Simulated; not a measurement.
## Two states of TiFe₂O₅

```
CELL_PARAMETERS angstrom
5.08037 2.53339 0.00000
5.08037 -2.53339 0.00000
2.52055 0.00000 -6.60066
ATOMIC_POSITIONS crystal
Ti 0.00000 0.00000 0.00000
Ti 0.00000 0.00000 0.50000
O 0.20160 0.79840 0.25000
O 0.79840 0.20160 0.75000
Fe 0.36520 0.36500 0.72730
Fe 0.63500 0.63480 0.77270
Fe 0.63480 0.63500 0.27270
Fe 0.36500 0.36520 0.22730
O 0.57460 0.25720 0.44560
O 0.74280 0.42540 0.05440
O 0.42540 0.74280 0.55440
O 0.25720 0.57460 0.94560
O 0.34570 0.03230 0.84170
O 0.96770 0.65430 0.65830
O 0.65430 0.96770 0.15830
O 0.03230 0.34570 0.34170
```

Single point with PBE, with U_eff = 4.73 eV on Fe d, U_eff = 1.7 eV on Ti d, U_eff = 5.77 eV on O p (all-electron-ortho-atomic projectors). Cutoff 420 eV, PAW datasets, 4×4×3 (shifted by 0, 0, 0.5 steps) k mesh, fermi-dirac filling (width 0.1 eV).

State A: Fe5 up, Fe6 down, Fe7 up, Fe8 down (collinear spin). State B: Fe5 up, Fe6 down, Fe7 down, Fe8 down (collinear spin).

Q: Compare the two self-consistent states.

A: State A is lower by 7.4 meV an atom at zero smearing.

| state | free energy (meV/atom) | largest moment in a small sphere (μB) | net moment (μB/cell) | gap on mesh (eV) | pressure (GPa) | largest force (eV/Å) |
| --- | --- | --- | --- | --- | --- | --- |
| A | 0.0 | 3.93 | 0.00 | 2.62 | 2.0 | 1.65 |
| B | 7.4 | 3.95 | 10.00 | 2.45 | 2.6 | 1.87 |

Origin: a database entry at a rescaled volume. Caveats: an odd or shifted mesh can miss the band edges, so this level's true gap may be smaller; atoms or cell far from equilibrium; gaps of Fe, Co and Ni magnets come out low on these datasets.

Timing: of two timed runs behind this (inputs of 16 atoms), the shorter needed 83 s of wall time and the longer 1.7 min, on 2 threads (processor not recorded). The program was a development build.
